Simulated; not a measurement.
## One structure, 3 elements: MgF2, CaF2, BaF2

Plane-wave DFT with scalar-relativistic PAW potentials, cutoff 500 eV, Γ-centred meshes chosen by cell and gap, Gaussian smearing with energies taken to zero width. Every cell was relaxed (cell and atoms) in a run of its own, within the symmetry of its start. Functional: r2SCAN.

All members share space group Fm-3m and the same sites; only the element on one set of sites changes (Mg, Ca, Ba). Members needn't be the stable form of their composition. Energies over the elements, where given, are against the elements' standard states in the same functional (H₂, N₂, O₂ and halogens uncorrected, Hg as a solid). The first member:

Space group Fm-3m (No. 225). a = 4.923 Å, b = 4.923 Å, c = 4.923 Å, α = 90.00°, β = 90.00°, γ = 90.00°
| atom | site | symmetry | x | y | z |
| --- | --- | --- | --- | --- | --- |
| Mg | 4a | m-3m | 0.0000 | 0.0000 | 0.0000 |
| F | 8c | -43m | 0.2500 | 0.7500 | 0.7500 |

```csv
compound,V (Å³/atom),a (Å),gap on mesh (eV),energy over elements (eV/atom)
MgF2,9.94,4.923,7.34,-3.681
BaF2,19.81,6.195,7.44,-4.184
```

Q: Predict the member with Ca.

A: V (Å³/atom) 13.41, a (Å) 5.439, gap on mesh (eV) 8.03, energy over elements (eV/atom) -4.244. Interpolating linearly in period between Mg and Ba would give 13.23 Å³/atom (1.3 % too small) and a gap of 7.37 eV, with -3.848 eV/atom over the elements. Over the whole series the volume grows at each step down the group; the gap has no steady trend; binding against the elements is strongest for Ca.

Spin-orbit coupling is left out, which matters for the bands of heavy elements.

Timing: 7 timed runs behind this took 5.6 to 41 s of wall time each (median 8.2 s), on 1 to 8 threads of Intel Xeon at 2.5 GHz (Skylake/Cascade Lake) or Intel Xeon at 2.7 GHz (where recorded). Some hosts were shared with other jobs. The program was a development build.
